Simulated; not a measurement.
The system is MnSe.

```
Se Mn
1.0
     0.00000    2.73429    2.73429
     2.73429    0.00000    2.73429
     2.73429    2.73429    0.00000
Se Mn
1 1
Direct
  0.50000 0.50000 0.50000
  0.00000 0.00000 0.00000
```

The cell is a database's computed one.

Base run:

| Item | Value |
| --- | --- |
| Program | unnamed code |
| Functional | LDA |
| Potentials or basis | built-in PAW |
| Cutoff | 420 eV (not typed: the program's choice for these potentials) |
| k mesh | 8 × 8 × 8 |
| Occupations | fermi-dirac, width 0.05 eV |
| Spin | collinear spin, ferromagnetic start |
| Starting moments | [0.0, 4.0] μB |
| Hubbard terms | Mn d U = 8 eV |

Its results: band gap on the k mesh 0.25 eV, indirect (least direct gap 1.78 eV); pressure 0.7 GPa; net moment 5.00 μB per cell; site moments Se +0.03; Mn +4.64 μB.

**Question.** After a change of settings the same cell gave: band gap on the k mesh none (metal or under the smearing width); pressure -3.2 GPa; net moment 5.00 μB per cell; site moments Se +0.12; Mn +4.51 μB. Which change was it?
A. hubbard terms from Mn d U = 8 eV to none; hubbard projectors from ortho-atomic (the default) to none
B. hubbard terms from Mn d U = 8 eV to Mn d U = 3 eV
C. hubbard terms from Mn d U = 8 eV to Mn d U = 5 eV

**Answer.** B.

Caveats: the magnetic or orbital state may not be the lowest; a cell with one magnetic atom can't hold antiferromagnetic order, which such compounds often take; the PAW data sets come from PBE, with cores solved anew for the run's functional, which leaves a small shift of forces and pressure.

Wall times with 2 atoms in the input: LDA+U band structure (7 runs), 6.2 to 7.8 s each; LDA band structure, 7 s. They ran on 2 threads of Arm Neoverse V1. Launch command: `dft run input.yaml --threads 2 --pin off --max-ram 5632MiB --backend cpu --events-out ev --progress --plain --runs-dir out`. Each time covers all that its run computed. The hosts were shared with other jobs. The program was a development build.
